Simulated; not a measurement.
**MnS: the effect of fixed moment**

Crystal: MnS.

```
Mn S
1.0
     0.00000    2.60450    2.60450
     2.60450    0.00000    2.60450
     2.60450    2.60450    0.00000
Mn S
1 1
Direct
  0.00000 0.00000 0.00000
  0.50000 0.50000 0.50000
```

Alike in all runs:

| Quantity | Value |
| --- | --- |
| Program | unnamed code |
| Task | single point |
| Functional | PBE |
| Potentials or basis | built-in PAW |
| Cutoff | 420 eV (not typed: the program's choice for these potentials) |
| k mesh | 7 × 7 × 7 |
| Occupations | fermi-dirac, width 0.05 eV |

One run gave: energy over the lowest run 341.1 meV/atom; pressure -16.7 GPa. Which fixed moment did it use?
A. 3
B. 0
C. 6
D. 4
E. 1

A.

```tsv
fixed moment	spin	starting moments	energy over the lowest run (meV/atom)	pressure (GPa)
0	collinear spin, program default start	-	1059.7	-23.3
1	collinear spin, ferromagnetic start	[1.0, 0.0] μB	820.6	-17.5
2	collinear spin, ferromagnetic start	[2.0, 0.0] μB	623.1	-19.5
3	collinear spin, ferromagnetic start	[3.0, 0.0] μB	341.1	-16.7
4	collinear spin, ferromagnetic start	[4.0, 0.0] μB	61.4	-9.8
5	collinear spin, ferromagnetic start	[5.0, 0.0] μB	0.0	0.9
6	collinear spin, ferromagnetic start	[6.0, 0.0] μB	1322.8	12.8
8	collinear spin, ferromagnetic start	[8.0, 0.0] μB	4903.2	39.0
```

Caveats: the total moment is fixed, so each spin has its own Fermi level; the thresholds are loose for stress; a cell with one magnetic atom can't hold antiferromagnetic order, which such compounds often take (some runs); the pressure on the cell as given is tens of GPa (some runs).

Timing: 8 timed runs behind this (PBE single point; inputs of 2 atoms) took 0.9 to 1.3 s of wall time each (median 1.1 s), on 2 threads of Arm Neoverse V2. Launch command: `dft run input.yaml --threads 2 --pin off --max-ram 5632MiB --backend cpu --events-out ev --progress --plain --runs-dir out`. The hosts were shared with other jobs. The program was a development build.
